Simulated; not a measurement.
**ZrH2: straining the crystal, a stretch of c alone**

A series on ZrH2: a stretch of c alone, -6 to +6 %; the rest of the cell is held and the atoms relax. Wanted: energy, stress and any gap along the series.

The COD entry's cell or inner coordinates are ideal or old and differ from later refinements, so a difference from it is no clean test against experiment.

Computed with an electronic-structure code (DFT r2SCAN, scalar-relativistic, plane waves, PAW, unless a step's input says otherwise).

2 further runs of the same task are left out: 2 set aside as unsound or not needed.

## Step 1: The starting structure

It takes space group I4/mmm (No. 139, tetragonal). The conventional cell has a = 3.522 Å, b = 3.522 Å, c = 4.430 Å, α = 90.00°, β = 90.00°, γ = 90.00°. Around Zr (site symmetry 4/mmm) lie 8 H at 2.08 Å. H (site symmetry -4m2) has 4 Zr at 2.08 Å as nearest neighbours.

Coordinates:

```cif
data_structure
_symmetry_space_group_name_H-M 'I4/mmm'
_symmetry_Int_Tables_number 139
_cell_length_a 3.5218
_cell_length_b 3.5218
_cell_length_c 4.4298
_cell_angle_alpha 90.000
_cell_angle_beta 90.000
_cell_angle_gamma 90.000
_cell_volume 54.94
loop_
_atom_site_label
_atom_site_type_symbol
_atom_site_symmetry_multiplicity
_atom_site_Wyckoff_symbol
_atom_site_fract_x
_atom_site_fract_y
_atom_site_fract_z
_atom_site_occupancy
Zr1 Zr 2 a 0.00000 0.00000 0.00000 1
H1 H 4 d 0.50000 0.00000 0.75000 1
```

The unstrained cell comes from an earlier run at this level (6 atoms, E(σ→0) -8457.6524 eV, gap none (metal)).

## Step 2: Strain -2.0 %

Input file input.yaml:

```yaml
crystal:
  lattice:
    - [3.5217751756, 0.0, 0.0]
    - [0.0, 3.5217751756, 0.0]
    - [0.0, 0.0, 4.3412105445]
  atoms:
    - { symbol: Zr, position: [0.0, 0.0, 0.0] }
    - { symbol: Zr, position: [0.5, 0.5, 0.5] }
    - { symbol: H, position: [0.0, 0.5, 0.25] }
    - { symbol: H, position: [0.5, 0.0, 0.25] }
    - { symbol: H, position: [0.5, 0.0, 0.75] }
    - { symbol: H, position: [0.0, 0.5, 0.75] }
basis:
  ecutwfc: 500
kpoints:
  mp_grid: { grid: [10, 10, 8] }
hamiltonian:
  xc: r2scan
scf:
  occupations: { method: gaussian, width: 0.1 }
output:
  forces: true
  stress: true
  eigenvalues: true
```

The log of the run, cut to the lines that bear on the results:

```text
Warning: RAYON_NUM_THREADS=1 ignored (pool sized by the plan → 1); use --threads N
[...]
Pseudopotentials: kind: paw
Pseudopotential: Zr, paw, valence charge 12, recommended cutoff 500 eV (meta_gga), Zr.paw
Pseudopotential: H, paw, valence charge 1, recommended cutoff 500 eV (meta_gga), H.paw
Functional definition: r2SCAN
[...]
Crystal: 6 atoms, lattice volume = 53.844 Å³
Basis set: ecut = 500 eV, 1351 PW (Γ), exchange–correlation on 108×108×128 points (64 copies of the dense FFT grid, shifted against one another)
Bands: 20, of which v1, the nominal top of the filled ones, is band 14 counted from 1 (13 counted from 0)
Symmetry: 32 space group operations
Space group: I4/mmm (ITA 139), of the structure as read, at distance tolerance 3.8e-5 Å
k-points: 105 of 800
[...]
SCF iter   1: F=—  HF=-8457.567632 eV  |F-HF|=—  |Δ(HF+E_count)|=         —  Δρ=7.67e-3  dr2=2.48e-2  dr2_τ=3.70e-2  ethr=1.77e-3  ⟨swp⟩=5.2  Hψ=9333  notcnv=0
[...]
SCF iter   7: F=-8457.645415 eV  HF=-8457.645415 eV  |F-HF|=7.13e-9  |Δ(HF+E_count)|=   1.10e-7  Δρ=5.97e-6  dr2=1.56e-8  dr2_τ=7.81e-10  ethr=3.57e-10  ⟨swp⟩=8.2  Hψ=8692  notcnv=0
[...]
SCF converged after 7 iterations
Free energy (F): -8457.645415 eV
[...]
E sigma→0 (E₀):  -8457.643175 eV
Entropy (-TS):   -0.004482 eV (-0.747 meV/atom)
Fermi energy:    13.397075 eV
[...]
--- Forces (eV/Å), atoms counted from 1 ---
  atom   1  Zr     0.00000000     0.00000000     0.00000000
  atom   2  Zr     0.00000000    -0.00000000     0.00000000
  atom   3  H      0.00000000    -0.00000000     0.00000000
  atom   4  H     -0.00000000     0.00000000    -0.00000000
  atom   5  H     -0.00000000    -0.00000000     0.00000000
  atom   6  H      0.00000000     0.00000000    -0.00000000
[...]
--- Stress (GPa, compression-positive) ---
        2.310116       0.000000       0.000000
        0.000000       2.310116       0.000000
        0.000000       0.000000       3.243890
  P = ⅓ Tr σ = 2.6214 GPa (26.214 kbar)
--- Band table (eV; the first three rows and the last of 105) ---
  k-point 0: bands = ["-37.6191", "-37.4652", "-15.3213", "-14.9942", "-14.9942", "-14.6444", "-14.6444", "-14.6103", "2.9874", "5.5802", "9.3805", "9.8662", "11.8250", "12.9219", "12.9219", "13.9654", "14.9646", "16.3824", "17.4411", "17.5679"]
[...]
```

Run time: 14 s. Hardware: 1 thread of an Arm CPU, shared host; peak memory 0.49 GiB.

The cell is held at each strain. Atoms start from the nearest strain of the same sign that is done. Symmetry fixes all atoms here, so a single point is enough.

## Step 3: At +2.0 %

Edit input.yaml of step 2 so:

```diff
@@ -4,3 +4,3 @@
     - [0.0, 3.5217751756, 0.0]
-    - [0.0, 0.0, 4.3412105445]
+    - [0.0, 0.0, 4.5184028116]
   atoms:
```

The log of the run, cut to the lines that bear on the results:

```text
Warning: RAYON_NUM_THREADS=1 ignored (pool sized by the plan → 1); use --threads N
[...]
[... 4 set-up lines as earlier in the session ...]
[...]
Crystal: 6 atoms, lattice volume = 56.041 Å³
Basis set: ecut = 500 eV, 1441 PW (Γ), exchange–correlation on 108×108×144 points (64 copies of the dense FFT grid, shifted against one another)
Bands: 20, of which v1, the nominal top of the filled ones, is band 14 counted from 1 (13 counted from 0)
[... 2 set-up lines as earlier in the session ...]
k-points: 105 of 800
[...]
SCF converged after 7 iterations
Free energy (F): -8457.641627 eV
[...]
E sigma→0 (E₀):  -8457.638245 eV
Entropy (-TS):   -0.006764 eV (-1.127 meV/atom)
Fermi energy:    12.872710 eV
[...]
--- Forces (eV/Å), atoms counted from 1 ---
  atom   1  Zr    -0.00000000     0.00000000     0.00000000
  atom   2  Zr     0.00000000     0.00000000     0.00000000
  atom   3  H      0.00000000     0.00000000    -0.00000000
  atom   4  H      0.00000000     0.00000000    -0.00000000
  atom   5  H      0.00000000     0.00000000     0.00000000
  atom   6  H      0.00000000     0.00000000     0.00000000
[...]
--- Stress (GPa, compression-positive) ---
       -1.952254       0.000000       0.000000
        0.000000      -1.952254       0.000000
        0.000000       0.000000      -3.389098
  P = ⅓ Tr σ = -2.4312 GPa (-24.312 kbar)
--- Band table (eV; the first three rows and the last of 105) ---
  k-point 0: bands = ["-38.3078", "-38.1848", "-15.9704", "-15.6447", "-15.6447", "-15.3639", "-15.3639", "-15.3327", "2.5823", "5.3873", "8.4080", "9.4044", "11.1377", "12.3739", "12.3739", "13.1362", "14.5447", "15.6258", "16.6278", "16.7760"]
[...]
```

It took 15 s on 1 thread of an Arm CPU, shared host; peak memory 0.5 GiB.

## Step 4: At -4.0 %

Edit input.yaml of step 3 so:

```diff
@@ -4,3 +4,3 @@
     - [0.0, 3.5217751756, 0.0]
-    - [0.0, 0.0, 4.5184028116]
+    - [0.0, 0.0, 4.252614411]
   atoms:
```

The log of the run, cut to the lines that bear on the results:

```text
Warning: RAYON_NUM_THREADS=1 ignored (pool sized by the plan → 1); use --threads N
[...]
[... 4 set-up lines as earlier in the session ...]
[...]
Crystal: 6 atoms, lattice volume = 52.745 Å³
Basis set: ecut = 500 eV, 1327 PW (Γ), exchange–correlation on 108×108×128 points (64 copies of the dense FFT grid, shifted against one another)
Bands: 20, of which v1, the nominal top of the filled ones, is band 14 counted from 1 (13 counted from 0)
[... 2 set-up lines as earlier in the session ...]
k-points: 105 of 800
[...]
SCF converged after 7 iterations
Free energy (F): -8457.610028 eV
[...]
E sigma→0 (E₀):  -8457.607969 eV
Entropy (-TS):   -0.004118 eV (-0.686 meV/atom)
Fermi energy:    13.674362 eV
[...]
--- Forces (eV/Å), atoms counted from 1 ---
  atom   1  Zr     0.00000000    -0.00000000     0.00000000
  atom   2  Zr    -0.00000000    -0.00000000     0.00000000
  atom   3  H      0.00000000     0.00000000     0.00000000
  atom   4  H      0.00000000    -0.00000000     0.00000000
  atom   5  H      0.00000000     0.00000000     0.00000000
  atom   6  H      0.00000000    -0.00000000     0.00000000
[...]
--- Stress (GPa, compression-positive) ---
        4.674360       0.000000       0.000000
        0.000000       4.674360       0.000000
        0.000000       0.000000       7.097145
  P = ⅓ Tr σ = 5.4820 GPa (54.820 kbar)
--- Band table (eV; the first three rows and the last of 105) ---
  k-point 0: bands = ["-37.2564", "-37.0846", "-14.9759", "-14.6534", "-14.6534", "-14.2638", "-14.2638", "-14.2280", "3.2034", "5.6846", "9.9068", "10.1099", "12.2070", "13.2238", "13.2238", "14.4086", "15.1809", "16.7491", "17.8773", "17.9846"]
[...]
```

Run time: 14 s. Hardware: 1 thread of an Arm CPU, shared host; peak memory 0.49 GiB.

## Step 5: The cell strained by +4.0 %

Edit input.yaml of step 4 so:

```diff
@@ -4,3 +4,3 @@
     - [0.0, 3.5217751756, 0.0]
-    - [0.0, 0.0, 4.252614411]
+    - [0.0, 0.0, 4.6069989452]
   atoms:
```

The log of the run, cut to the lines that bear on the results:

```text
Warning: RAYON_NUM_THREADS=1 ignored (pool sized by the plan → 1); use --threads N
[...]
[... 4 set-up lines as earlier in the session ...]
[...]
Crystal: 6 atoms, lattice volume = 57.140 Å³
Basis set: ecut = 500 eV, 1457 PW (Γ), exchange–correlation on 108×108×144 points (64 copies of the dense FFT grid, shifted against one another)
Bands: 20, of which v1, the nominal top of the filled ones, is band 14 counted from 1 (13 counted from 0)
[... 1 set-up line as earlier in the session ...]
Space group: I4/mmm (ITA 139), of the structure as read, at distance tolerance 3.9e-5 Å
k-points: 105 of 800
[...]
SCF converged after 7 iterations
Free energy (F): -8457.609828 eV
[...]
E sigma→0 (E₀):  -8457.606118 eV
Entropy (-TS):   -0.007419 eV (-1.237 meV/atom)
Fermi energy:    12.590011 eV
[...]
--- Forces (eV/Å), atoms counted from 1 ---
  atom   1  Zr     0.00000000     0.00000000     0.00000000
  atom   2  Zr     0.00000000     0.00000000     0.00000000
  atom   3  H     -0.00000000     0.00000000    -0.00000000
  atom   4  H      0.00000000     0.00000000    -0.00000000
  atom   5  H     -0.00000000     0.00000000    -0.00000000
  atom   6  H      0.00000000     0.00000000     0.00000000
[...]
--- Stress (GPa, compression-positive) ---
       -4.124690       0.000000       0.000000
        0.000000      -4.124690       0.000000
        0.000000       0.000000      -5.848537
  P = ⅓ Tr σ = -4.6993 GPa (-46.993 kbar)
--- Band table (eV; the first three rows and the last of 105) ---
  k-point 0: bands = ["-38.6394", "-38.5296", "-16.2791", "-15.9595", "-15.9595", "-15.7086", "-15.7086", "-15.6777", "2.3916", "5.2954", "7.9583", "9.1800", "10.8268", "12.1265", "12.1265", "12.7436", "14.3390", "15.2325", "16.2451", "16.3983"]
[...]
```

Run time: 15 s. Hardware: 1 thread of an Arm CPU, shared host; peak memory 0.51 GiB.

## Step 6: At -6.0 %

Edit input.yaml of step 5 so:

```diff
@@ -4,3 +4,3 @@
     - [0.0, 3.5217751756, 0.0]
-    - [0.0, 0.0, 4.6069989452]
+    - [0.0, 0.0, 4.1640182774]
   atoms:
```

The log of the run, cut to the lines that bear on the results:

```text
Warning: RAYON_NUM_THREADS=1 ignored (pool sized by the plan → 1); use --threads N
[...]
[... 4 set-up lines as earlier in the session ...]
[...]
Crystal: 6 atoms, lattice volume = 51.646 Å³
Basis set: ecut = 500 eV, 1319 PW (Γ), exchange–correlation on 108×108×128 points (64 copies of the dense FFT grid, shifted against one another)
Bands: 20, of which v1, the nominal top of the filled ones, is band 14 counted from 1 (13 counted from 0)
[... 1 set-up line as earlier in the session ...]
Space group: I4/mmm (ITA 139), of the structure as read, at distance tolerance 3.7e-5 Å
k-points: 105 of 800
[...]
SCF converged after 7 iterations
Free energy (F): -8457.547228 eV
[...]
E sigma→0 (E₀):  -8457.545781 eV
Entropy (-TS):   -0.002895 eV (-0.483 meV/atom)
Fermi energy:    13.970041 eV
[...]
--- Forces (eV/Å), atoms counted from 1 ---
  atom   1  Zr     0.00000000    -0.00000000     0.00000000
  atom   2  Zr     0.00000000     0.00000000    -0.00000000
  atom   3  H      0.00000000     0.00000000     0.00000000
  atom   4  H      0.00000000     0.00000000     0.00000000
  atom   5  H      0.00000000     0.00000000    -0.00000000
  atom   6  H      0.00000000     0.00000000    -0.00000000
[...]
--- Stress (GPa, compression-positive) ---
        7.220941      -0.000000       0.000000
        0.000000       7.220941       0.000000
        0.000000       0.000000      11.318557
  P = ⅓ Tr σ = 8.5868 GPa (85.868 kbar)
--- Band table (eV; the first three rows and the last of 105) ---
  k-point 0: bands = ["-36.8809", "-36.6893", "-14.6155", "-14.3019", "-14.3019", "-13.8684", "-13.8684", "-13.8307", "3.4287", "5.7947", "10.3630", "10.4617", "12.6174", "13.5465", "13.5465", "14.8729", "15.4013", "17.1066", "18.3348", "18.4162"]
[...]
```

Wall time 14 s (1 thread of an Arm CPU, shared host); peak memory 0.49 GiB.

## Step 7: At +6.0 %

Edit input.yaml of step 6 so:

```diff
@@ -4,3 +4,3 @@
     - [0.0, 3.5217751756, 0.0]
-    - [0.0, 0.0, 4.1640182774]
+    - [0.0, 0.0, 4.6955950788]
   atoms:
```

The log of the run, cut to the lines that bear on the results:

```text
Warning: RAYON_NUM_THREADS=1 ignored (pool sized by the plan → 1); use --threads N
[...]
[... 4 set-up lines as earlier in the session ...]
[...]
Crystal: 6 atoms, lattice volume = 58.239 Å³
Basis set: ecut = 500 eV, 1513 PW (Γ), exchange–correlation on 108×108×144 points (64 copies of the dense FFT grid, shifted against one another)
Bands: 20, of which v1, the nominal top of the filled ones, is band 14 counted from 1 (13 counted from 0)
[... 2 set-up lines as earlier in the session ...]
k-points: 105 of 800
[...]
SCF converged after 7 iterations
Free energy (F): -8457.561577 eV
[...]
E sigma→0 (E₀):  -8457.557498 eV
Entropy (-TS):   -0.008159 eV (-1.360 meV/atom)
Fermi energy:    12.317215 eV
[...]
--- Forces (eV/Å), atoms counted from 1 ---
  atom   1  Zr     0.00000000    -0.00000000     0.00000000
  atom   2  Zr    -0.00000000    -0.00000000    -0.00000000
  atom   3  H      0.00000000    -0.00000000    -0.00000000
  atom   4  H      0.00000000    -0.00000000    -0.00000000
  atom   5  H      0.00000000    -0.00000000     0.00000000
  atom   6  H      0.00000000    -0.00000000    -0.00000000
[...]
--- Stress (GPa, compression-positive) ---
       -6.087163      -0.000000       0.000000
        0.000000      -6.087163       0.000000
        0.000000       0.000000      -8.203696
  P = ⅓ Tr σ = -6.7927 GPa (-67.927 kbar)
--- Band table (eV; the first three rows and the last of 105) ---
  k-point 0: bands = ["-38.9605", "-38.8628", "-16.5782", "-16.2647", "-16.2647", "-16.0407", "-16.0407", "-16.0126", "2.2085", "5.2081", "7.5309", "8.9613", "10.5362", "11.8938", "11.8938", "12.3678", "14.1367", "14.8347", "15.8793", "16.0323"]
[...]
```

Run time: 15 s. Hardware: 1 thread of an Arm CPU, shared host; peak memory 0.51 GiB.

## Step 8: The series

```
strain (%)  ΔE (meV/atom)  a (Å)  b (Å)  c (Å)    σxx    σyy    σzz
      -6.0           17.8  3.522  3.522  4.164   7.22   7.22  11.32
      -4.0            7.4  3.522  3.522  4.253   4.67   4.67   7.10
      -2.0            1.5  3.522  3.522  4.341   2.31   2.31   3.24
      +0.0            0.0  3.522  3.522  4.430   0.19   0.19  -0.38
      +2.0            2.4  3.522  3.522  4.518  -1.95  -1.95  -3.39
      +4.0            7.7  3.522  3.522  4.607  -4.12  -4.12  -5.85
      +6.0           15.8  3.522  3.522  4.696  -6.09  -6.09  -8.20
```

ΔE is over the unstrained cell. Stress in GPa, positive in compression, on the Cartesian axes of the input. 

## Step 9: Outcome

| quantity | value |
| --- | --- |
| largest energy cost | 17.8 meV/atom at -6.0 % |
| (1/V) d²E/dε² at zero strain, cubic fit | 163 GPa |

In words: From the curvature follows the elastic constant along c at held a and b: 163 GPa. Compression by 6 % costs 17.8 meV/atom and stretching 15.8. On this cell's mesh the unstrained reference holds a stress of up to 0.38 GPa.
